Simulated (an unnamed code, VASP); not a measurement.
Two plane-wave programs on As

```xyz
1
Lattice="2.7037 0.0000 0.0000 0.0000 2.7037 0.0000 0.0000 0.0000 2.7037" Properties=species:S:1:pos:R:3 pbc="T T T"
As    1.3518    1.3518    1.3518
```

This isn't the form of As at room conditions, which is rhombohedral.

Alike in both runs: task relaxation of cell and atoms; functional RPBE; dispersion D3(BJ); k mesh 10 × 10 × 10; occupations fermi-dirac, width 0.05 eV; no spin polarisation.

|  | VASP | unnamed code |
| --- | --- | --- |
| version | VASP 6.6.1 | unnamed code |
| potentials or method | VASP PAW PBE potentials, release 64 (As) | unnamed-code PAW |
| plane-wave cutoff (eV) | 600 | 420 |
| valence electrons in the cell | 5 | 15 |

```tsv
	VASP	unnamed code	unnamed code less VASP
gap on the k mesh at the Fermi level, each at its own relaxed structure (eV)	none	none	-
relaxed volume (Å³/atom)	16.59	16.51	-0.081
relaxed cell length with the largest relative difference (Å)	2.551	2.546	-0.0042
energy change over the relaxation (meV/atom)	-186	-192	-6.1
```

A gap of «none» marks a metal or a gap that the smearing closes. The two sets of potentials don't hold the same shells in valence.

Caveats: the volume moved by over 15 %; pairwise dispersion overbinds metals, which lowers pressure and volume; the PAW data sets were made with another functional, which shifts forces and pressure a little (VASP); the plane-wave basis is chosen anew once the cell has moved, so the energies of steps on either side of that aren't comparable (unnamed code); the PAW data sets come from PBE, with cores solved anew for the run's functional, which leaves a small shift of forces and pressure (unnamed code).

Cost of the runs:

- unnamed code: 2.4 s of wall time on 2 threads of an Arm Neoverse V2, started by `dft run input.yaml --threads 2 --pin off --max-ram 5632MiB --backend cpu --events-out ev --progress --plain --runs-dir out`.

Each time is that of a single run on a shared host, so it is rough. The unnamed code's time covers its whole relaxation, of 5 steps. The unnamed code was a development build.
